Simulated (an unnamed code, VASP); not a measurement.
# Cross-check of SiC (Moissanite 3C) between VASP and the unnamed code

Wanted: the spread between two codes on one cell, functional and k mesh. The cell is taken from a series of runs on this material, whose earlier steps may have relaxed, scaled, displaced or heated it; both programs get it as it stands.

Calculated with the unnamed code; plane waves, with VASP 6.6.1 beside it; LDA.

## Step 1: The structure

Symmetry: Imm2, No. 44, orthorhombic system. The conventional cell has a = 2.939 Å, b = 3.054 Å, c = 4.392 Å, α = 90.00°, β = 90.00°, γ = 90.00°. Nearest to C lie 4 Si at 1.85 to 1.87 Å. Si has 4 C at 1.85 to 1.87 Å nearest. Farther neighbours are not listed.

## Step 2: unnamed code: zone-centre phonons, LDA

The unnamed code runs on its PAW soft_1 files.

Second derivatives magnify differences that forces hide, and they need a tight electronic threshold.

input.yaml reads:

```yaml
crystal:
  lattice:
    - [-0.0406293547, 2.1185821187, 2.1960593573]
    - [2.1185821187, -0.0406293547, 2.1960593573]
    - [2.077952764, 2.077952764, 0.0]
  atoms:
    - { symbol: C, position: [0.7479003154, 0.7479003154, 0.7520996846] }
    - { symbol: Si, position: [0.0020996846, 0.0020996846, -0.0020996846] }
kpoints:
  mp_grid: { grid: [12, 12, 12] }
hamiltonian:
  xc: lda
  pseudopotentials: { kind: paw, paw: { folder: soft_1 }, xc_functional: pbe }
scf:
  occupations: { method: fixed }
output:
  eigenvalues: true
phonons:
  method: dfpt
```

The run is started by

```
$ dft run input.yaml --threads 4 --pin off --max-ram 10240MiB --backend cpu --events-out ev --progress --plain --runs-dir out
```

Numbers of over 12 decimals in the logs are rounded to 6 here.

The log of the run:

```text
zone centre: on kpoints.mp_grid the ground state, and the responses unless they are solved on pairs of k-points, stand on 476 of the mesh's 1728 k-points, reduced under 2 symmetry operations, with k and −k counted as one. Each operation leaves every solved displacement unchanged or reverses it
Engine: dft, aarch64-unknown-linux-gnu
Pseudopotentials: kind: paw
Pseudopotential: C, paw, valence charge 4, recommended cutoff 420 eV (normal), soft_1/C.paw
Pseudopotential: Si, paw, valence charge 4, recommended cutoff 420 eV (normal), soft_1/Si.paw
Functional definition: SPW92
  exchange = slater_x
  correlation = pw_c
Crystal: 2 atoms, lattice volume = 19.706 Å³
Basis set: ecut = 420 eV, 375 PW (Γ), exchange–correlation on 48×48×48 points (8 copies of the dense FFT grid, shifted against one another)
Bands: 8, of which v1, the nominal top of the filled ones, is band 4 counted from 1 (3 counted from 0)
Symmetry: 4 space group operations
k-points: 476 of 1728 (irreducible under 2 space group operations, time reversal used)
Non-local potential: C, projectors of the file, l = 0: 2, l = 1: 2, l = 2: 1
Non-local potential: Si, projectors of the file, l = 0: 2, l = 1: 2, l = 2: 1
PAW form: soft (Blöchl's): semilocal exchange-correlation on the pseudo side does not see the compensation charge
PAW frozen core: C, regenerated for the run's functional, and the local potential with it (the file was generated under x = pbe(κ = 0.804, μ = 0.219515), c = pbe(β = 0.066725))
PAW frozen core: Si, regenerated for the run's functional, and the local potential with it (the file was generated under x = pbe(κ = 0.804, μ = 0.219515), c = pbe(β = 0.066725))
PAW one-centre angular grid: C, 110 points (default); XC on 64 Gauss nodes
PAW one-centre angular grid: Si, 110 points (default); XC on 64 Gauss nodes
Initial density: superposition of atomic densities (chi_scale 0.1, normalization cell, long waves kept (reshape's long-wave potential 0.00 eV rms))
Initial wavefunctions: pseudopotential atomic-orbital guess
Functional: x = slater, c = lda
SCF iter   1: F=—  HF=-853.836253 eV  |F-HF|=—  |Δ(HF+E_count)|=         —  Δρ=1.47e-1  dr2=5.10e0  ethr=3.10e-3  ⟨swp⟩=4.5  Hψ=26550  notcnv=0  defer=541
preconditioner: auto → none  [insulator: Δε(μ)=3.042 eV  Ē_g=15.145 eV  n_scr=0 (ndim 8)  ℏωp=23.7 eV  f_vac=0.000  ε∞_Penn≈3.4]
SCF iter   2: F=—  HF=-852.255066 eV  |F-HF|=—  |Δ(HF+E_count)|=    1.58e0  Δρ=5.04e-2  dr2=3.16e-1  ethr=3.10e-3  ⟨swp⟩=3.0  Hψ=12216  notcnv=0  defer=927
SCF iter   3: F=—  HF=-852.161841 eV  |F-HF|=—  |Δ(HF+E_count)|=   9.32e-2  Δρ=1.91e-2  dr2=3.69e-2  ethr=3.10e-3  ⟨swp⟩=2.4  Hψ=7102  notcnv=0  defer=924
SCF iter   4: F=—  HF=-852.153239 eV  |F-HF|=—  |Δ(HF+E_count)|=   8.60e-3  Δρ=1.51e-3  dr2=2.15e-4  ethr=4.61e-4  ⟨swp⟩=2.0  Hψ=4767  notcnv=0  defer=950
SCF iter   5: F=—  HF=-852.153299 eV  |F-HF|=—  |Δ(HF+E_count)|=   5.98e-5  Δρ=1.65e-4  dr2=1.78e-6  ethr=2.69e-6  ⟨swp⟩=2.4  Hψ=6083  notcnv=0  defer=951
SCF iter   6: F=—  HF=-852.153300 eV  |F-HF|=—  |Δ(HF+E_count)|=   1.18e-6  Δρ=2.79e-5  dr2=1.03e-7  ethr=2.23e-8  ⟨swp⟩=2.4  Hψ=5722  notcnv=0  defer=275
SCF iter   7: F=—  HF=-852.153300 eV  |F-HF|=—  |Δ(HF+E_count)|=   2.36e-8  Δρ=3.66e-6  dr2=1.19e-9  ethr=1.29e-9  ⟨swp⟩=2.4  Hψ=5397  notcnv=0  defer=6
SCF iter   8: F=-852.153300 eV  HF=-852.153300 eV  |F-HF|=4.66e-12  |Δ(HF+E_count)|=  2.69e-10  Δρ=5.04e-7  dr2=1.47e-11  ethr=1.25e-12  ⟨swp⟩=7.8  Hψ=25246  notcnv=0
SCF 1 converged in 8 iterations: F = -852.153300 eV  dr2 = 1.47e-11
  greatest PAW one-centre occupation: 0.645 electrons in one spin orbital (limit 2), on the C atom at site 0 (counted from 0), in its partial waves of l = 0
DFPT response loops at Γ: preconditioner auto → none (the input reference at scf.mixing.eps_inf says where Resta's filter doesn't serve); β = 0.50; Broyden in place of MSR1
SCF converged after 8 iterations
Free energy (F): -852.153300 eV
Harris-Foulkes:  -852.153300 eV  (|F-HF|=4.66e-12)
Internal energy: -852.153300 eV  (E = F + TS)
E sigma→0 (E₀):  -852.153300 eV
Fermi energy:    10.205690 eV
--- Per-component energies (eV) ---
  E_band       = 31.072522
  E_kinetic    = 135.895667
  E_local      = -93.901188  (includes V_loc(G=0)·N_el)
  E_nonlocal   = 47.734240
  E_hartree    = 31.028631
  E_xc         = -105.741807
  E_vxc        = -109.796689  (∫ρ·V_xc dr)
  E_paw        = -577.804259  (= ΣΔE_a)
  E_vpaw       = -10.916815  (= ΣTr[D̂ρ^β])
  E_aug_tail   = 0.000047  (compensation charges beyond the density's cutoff)
  E_ewald      = -289.511795
  E_core_change = 0.147163  (= ΣΔE_core)
  E_smearing   = -0.000000  (= −TS)
  E_closure    = -0.000000  (closes the sum)
  Σ components = -852.153300   (vs F -852.153300, Δ=0.00e0)
--- Band table (eV; the first three rows and the last of 476) ---
  k-point 0: bands = ["-5.8399", "9.6910", "9.7427", "10.2057", "16.3498", "16.9516", "17.8286", "17.8434"]
  k-point 1: bands = ["-5.6940", "9.2463", "9.6565", "9.8295", "16.4267", "17.1600", "17.8467", "18.1919"]
  k-point 2: bands = ["-5.2601", "7.6811", "9.4465", "9.4539", "16.2946", "17.6135", "17.9424", "19.0000"]
  k-point 475: bands = ["-0.7093", "1.5832", "6.4900", "7.2389", "11.3111", "14.7601", "24.3530", "24.3855"]
--- Phonons (Γ-DFPT): 4 representative perturbations + reference, on 476 of 1728 k-points (Σ response iterations 12) ---
  k mesh reduced under 2 symmetry operations, with k and −k counted as one. Each operation leaves every solved displacement unchanged or reverses it
  ASR residual: 8.610e-5 → 0.000e0 eV/Å²; symmetrization residual: 3.992e-7 eV/Å²
  ASR residual per site (eV/Å²): 4.58e-5 8.61e-5
  Γ frequencies (cm⁻¹): 0.00 0.00 0.00 801.24 829.77 834.79
  non-analytic LO–TO correction: not included (Born effective charges unavailable; polar crystals: no LO–TO splitting at Γ)
```

It took 7.3 s on 4 threads of Arm Neoverse V2, shared host; peak memory 0.46 GiB.

## Step 3: VASP: zone-centre phonons, LDA

The same cell, functional (in two slightly different forms) and mesh now go to VASP, with its own data sets.

Lines of VASP's logs that name or quote its potential files are left out.

INCAR reads:

```
SYSTEM = SiC
PREC = Accurate
ENCUT = 600
EDIFF = 1E-08
NELM = 120
ISMEAR = 0
SIGMA = 0.01
LREAL = .FALSE.
ALGO = Normal
GGA = PW92
NBANDS = 10
LORBIT = 11
LWAVE = .FALSE.
LCHARG = .FALSE.
ISIF = 2
IBRION = 8
LASPH = .TRUE.
GGA_COMPAT = .FALSE.
EFERMI = MIDGAP
KPAR = 2
```

POSCAR reads:

```
SiC
1.0
   -0.0406293547      2.1185821187      2.1960593573
    2.1185821187     -0.0406293547      2.1960593573
    2.0779527640      2.0779527640      0.0000000000
C Si
1 1
Direct
    0.7479003154      0.7479003154      0.7520996846
    0.0020996846      0.0020996846      0.9979003154
```

KPOINTS reads:

```
Automatic mesh
0
Gamma
12 12 12
0 0 0
```

PAW data sets: C and Si (LDA family, release 64).

The run is started by

```
$ mpirun -np 2 vasp_std
```

The log of the run:

```text
[banner, memory and clock lines left out]
running    2 mpi-ranks, on    1 nodes
 distrk:  each k-point on    1 cores,    2 groups
 distr:  one band on    1 cores,    1 groups

 POSCAR found type information on POSCAR C Si
 POSCAR found :  2 types and       2 ions
|                                                                             |
|               ----> ADVICE to this user running VASP <----                  |
|                                                                             |
|     You enforced a specific xc type in the INCAR file but a different       |
|     [... a line on the potential file left out ...]
|     I HOPE YOU KNOW WHAT YOU ARE DOING!                                     |
|                                                                             |

 LDA part: xc-table for (Slater(with rela. corr.)+PW92), standard interpolation
 POSCAR, INCAR and KPOINTS ok, starting setup
 FFT: planning ... GRIDC
 FFT: planning ... GRID_SOFT
 FFT: planning ... GRID
 WAVECAR not read
 entering main loop
       N       E                     dE             d eps       ncg     rms          rms(c)
DAV:   1     0.363543577195E+01    0.36354E+01   -0.44249E+03  5864   0.766E+02
DAV:   2    -0.181303886423E+02   -0.21766E+02   -0.20711E+02  7234   0.119E+02
DAV:   3    -0.187966663359E+02   -0.66628E+00   -0.66497E+00  6728   0.183E+01
DAV:   4    -0.187994718293E+02   -0.28055E-02   -0.28053E-02  6430   0.148E+00
DAV:   5    -0.187994853635E+02   -0.13534E-04   -0.13534E-04  6520   0.939E-02    0.960E+00
DAV:   6    -0.167091348804E+02    0.20904E+01   -0.76584E+00  5906   0.135E+01    0.424E+00
DAV:   7    -0.166239011229E+02    0.85234E-01   -0.43583E-01  6790   0.410E+00    0.187E+00
DAV:   8    -0.166032479496E+02    0.20653E-01   -0.28365E-02  6042   0.110E+00    0.182E-01
DAV:   9    -0.166028788136E+02    0.36914E-03   -0.18661E-03  6922   0.258E-01    0.960E-02
DAV:  10    -0.166028893982E+02   -0.10585E-04   -0.11588E-04  5922   0.734E-02    0.328E-02
DAV:  11    -0.166028901071E+02   -0.70886E-06   -0.35797E-06  6792   0.138E-02    0.156E-02
DAV:  12    -0.166028898746E+02    0.23252E-06   -0.72693E-07  5906   0.513E-03    0.210E-03
DAV:  13    -0.166028898659E+02    0.86338E-08   -0.15844E-07  6264   0.243E-03    0.645E-04
DAV:  14    -0.166028898654E+02    0.55866E-09   -0.43838E-09  2906   0.476E-04
   1 F= -.16602890E+02 E0= -.16602890E+02  d E =0.000000E+00
 Linear response reoptimize wavefunctions to high precision
DAV:   1    -0.166028898654E+02   -0.35129E-10   -0.48402E-10  3286   0.183E-04
 Linear response DOF=           4
 Linear response progress:
  Degree of freedom:   1/  4
       N       E                     dE             d eps       ncg     rms          rms(c)
RMM:   1    -0.128127168724E+00   -0.12813E+00    0.49166E-02 38840   0.209E+00
RMM:   2    -0.124756454585E+00    0.33707E-02   -0.25178E-03 26500   0.412E-01    0.216E-01
RMM:   3    -0.124739763450E+00    0.16691E-04   -0.83208E-04 26226   0.181E-01    0.106E-01
RMM:   4    -0.125842915786E+00   -0.11032E-02   -0.63733E-04 26524   0.152E-01    0.190E-02
RMM:   5    -0.125830265354E+00    0.12650E-04   -0.80855E-06 27926   0.216E-02    0.181E-03
RMM:   6    -0.125839538999E+00   -0.92736E-05   -0.10492E-07 28837   0.243E-03    0.876E-04
RMM:   7    -0.125835358769E+00    0.41802E-05   -0.77542E-09 28656   0.491E-04    0.105E-04
RMM:   8    -0.125836048410E+00   -0.68964E-06   -0.15732E-10 28952   0.102E-04    0.293E-05
RMM:   9    -0.125835964418E+00    0.83992E-07    0.10544E-09 30176   0.262E-05    0.360E-06
RMM:  10    -0.125835984750E+00   -0.20333E-07    0.85788E-10 29265   0.526E-06    0.172E-06
RMM:  11    -0.125835982430E+00    0.23202E-08   -0.91121E-10 23509   0.259E-06    0.208E-07
 first order change of Fermi-energy   0.13560E-03
 force on displaced ion       1 direction 1 : -20.668  -0.839   0.001
 Linear response progress:
  Degree of freedom:   2/  4
       N       E                     dE             d eps       ncg     rms          rms(c)
RMM:   1    -0.127704324131E+00   -0.12770E+00    0.58969E-02 12348   0.210E+00
RMM:   2    -0.124598041400E+00    0.31063E-02   -0.24987E-03  8578   0.411E-01    0.222E-01
RMM:   3    -0.124517557459E+00    0.80484E-04   -0.89302E-04  8402   0.187E-01    0.109E-01
RMM:   4    -0.125618879543E+00   -0.11013E-02   -0.68838E-04  8446   0.157E-01    0.194E-02
RMM:   5    -0.125595130171E+00    0.23749E-04   -0.97836E-06  8913   0.229E-02    0.200E-03
RMM:   6    -0.125605163822E+00   -0.10034E-04   -0.12382E-07  9185   0.263E-03    0.899E-04
RMM:   7    -0.125600749569E+00    0.44143E-05   -0.68864E-09  9207   0.475E-04    0.230E-04
RMM:   8    -0.125601050729E+00   -0.30116E-06   -0.66846E-10  9241   0.139E-04    0.262E-05
RMM:   9    -0.125600883064E+00    0.16767E-06   -0.15652E-10  9667   0.267E-05    0.122E-05
RMM:  10    -0.125600946120E+00   -0.63056E-07   -0.75172E-10  9447   0.111E-05    0.202E-06
RMM:  11    -0.125600947514E+00   -0.13941E-08    0.37445E-09  8689   0.306E-06    0.587E-07
 first order change of Fermi-energy  -0.23978E+01
 force on displaced ion       1 direction 3 :  -0.000  -0.000 -21.257
 Linear response progress:
  Degree of freedom:   3/  4
       N       E                     dE             d eps       ncg     rms          rms(c)
RMM:   1    -0.163944808821E-01   -0.16394E-01   -0.95625E-03 41797   0.868E-01
RMM:   2    -0.142979973053E-01    0.20965E-02   -0.59001E-04 26673   0.192E-01    0.135E-01
RMM:   3    -0.142023267020E-01    0.95671E-04   -0.50448E-05 27282   0.489E-02    0.767E-02
RMM:   4    -0.142816571917E-01   -0.79330E-04   -0.48891E-05 27543   0.483E-02    0.899E-03
RMM:   5    -0.142736624360E-01    0.79948E-05   -0.13148E-06 28016   0.788E-03    0.133E-03
RMM:   6    -0.142714122658E-01    0.22502E-05   -0.11605E-08 28676   0.766E-04    0.637E-04
RMM:   7    -0.142700429698E-01    0.13693E-05   -0.18385E-09 28682   0.247E-04    0.867E-05
RMM:   8    -0.142701195984E-01   -0.76629E-07   -0.76987E-10 29764   0.415E-05    0.201E-05
RMM:   9    -0.142701415038E-01   -0.21905E-07   -0.15932E-09 29830   0.127E-05    0.320E-06
RMM:  10    -0.142701345199E-01    0.69839E-08    0.26583E-09 27887   0.296E-06    0.953E-07
 first order change of Fermi-energy   0.40483E-05
 force on displaced ion       2 direction 1 : -20.671  -0.843   0.000
 Linear response progress:
  Degree of freedom:   4/  4
       N       E                     dE             d eps       ncg     rms          rms(c)
RMM:   1    -0.165833176220E-01   -0.16583E-01   -0.46578E-03 13056   0.891E-01
RMM:   2    -0.147977413707E-01    0.17856E-02   -0.58958E-04  8668   0.192E-01    0.142E-01
RMM:   3    -0.147085292921E-01    0.89212E-04   -0.69094E-05  8796   0.551E-02    0.798E-02
RMM:   4    -0.148077342372E-01   -0.99205E-04   -0.55538E-05  8778   0.501E-02    0.114E-02
RMM:   5    -0.148090005714E-01   -0.12663E-05   -0.78126E-07  9022   0.671E-03    0.267E-03
RMM:   6    -0.148043418056E-01    0.46588E-05   -0.12369E-07  9053   0.237E-03    0.751E-04
RMM:   7    -0.148032104542E-01    0.11314E-05   -0.76125E-09  9175   0.357E-04    0.218E-04
RMM:   8    -0.148028936516E-01    0.31680E-06   -0.21156E-09  9408   0.825E-05    0.298E-05
RMM:   9    -0.148029664173E-01   -0.72766E-07   -0.29402E-09  9523   0.190E-05    0.401E-06
RMM:  10    -0.148029615188E-01    0.48985E-08    0.30462E-10  9615   0.545E-06    0.205E-06
 first order change of Fermi-energy   0.23986E+01
 force on displaced ion       2 direction 3 :  -0.000  -0.000 -21.259
 Linear response finished
```

Hardware: 2 MPI ranks of Intel Xeon Platinum 8259CL at 2.50GHz (Skylake/Cascade Lake), shared host.

(Part 1 of 2 ends here.)

[Lines on the potential files, build, host, timing and source positions are cut from VASP's logs without a mark.]

[Logs are printed without paths, hosts, clocks, repeated set-up lines and the standing remarks that a program may print on its own settings, such as how far it seeks lower states.]

[Hosts, paths, dates, database ids (printed as entryN), source tags and the programs' standing remarks are cut or masked in the printed files.]

[VASP runs that did not converge can be left out without a line of their own.]
